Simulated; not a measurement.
**Several inputs for K2Pb3C3O9F2**

Cell: a computed structure from the Materials Project (it need not be an observed phase), atoms as given.

```cif
data_K2Pb3C3O9F2
_symmetry_space_group_name_H-M 'P6_3/mmc'
_symmetry_Int_Tables_number 194
_cell_length_a 5.3761
_cell_length_b 5.3761
_cell_length_c 23.6209
_cell_angle_alpha 90.000
_cell_angle_beta 90.000
_cell_angle_gamma 120.000
loop_
_atom_site_label
_atom_site_type_symbol
_atom_site_symmetry_multiplicity
_atom_site_Wyckoff_symbol
_atom_site_fract_x
_atom_site_fract_y
_atom_site_fract_z
K K 4 f 0.3333 0.6667 0.8468
Pb5 Pb 2 c 0.6667 0.3333 0.7500
Pb7 Pb 4 f 0.6667 0.3333 0.9519
C11 C 4 e 0.0000 0.0000 0.9348
C15 C 2 b 0.0000 0.0000 0.7500
O17 O 12 k 0.7200 0.8600 0.9351
O29 O 6 h 0.7202 0.8601 0.7500
F F 4 f 0.6667 0.3333 0.8542
```

One atom of each set is listed.

Reference run. Computed with an electronic-structure code: DFT, PBE, plane waves and PAW, scalar-relativistic, 420 eV cutoff, Γ-centred 5×5×1 k-points, Fermi–Dirac smearing 0.02 eV.

It gives V_zz (10²¹ V/m²) O29 10.83 (η 0.64), Pb5 8.55 (η 0.00), F 8.05 (η 0.00), among others. Each of these runs changes the input as listed (caps on SCF iterations aside):

A. kpoints.mp_grid.grid: [5, 5, 1] → [1, 1, 1]
B. scf.conv_thr: not typed → 400

Problem. How does each run end, and how far do the gradients move?

Solution. 

| run | O29 V_zz (η) | Pb5 V_zz (η) | F V_zz (η) | largest change of a gradient tensor, all atoms | note |
| --- | --- | --- | --- | --- | --- |
| A | 8.91 (0.35) | 21.6 (0.00) | 8.55 (0.00) | 19.98 | converged; mesh coarser than the reference's |
| B | – | – | – | – | refused: unknown field `conv_thr` |

Run A moves a gradient tensor by up to 19.98, on Pb7 (V_zz from -1.12 to 18.86). Run A holds the Γ point alone as its k-mesh, so its numbers aren't properties of the crystal. Run B holds a keyword of another program.

On the reference run: The largest force is 0.4 eV/Å, so the atoms aren't at the calculated equilibrium and relaxing them would move these values. Spin–orbit coupling is left out, which by the program's warning shifts gradients at and beside heavy atoms such as Pb by some per cent, and by up to a factor of two.
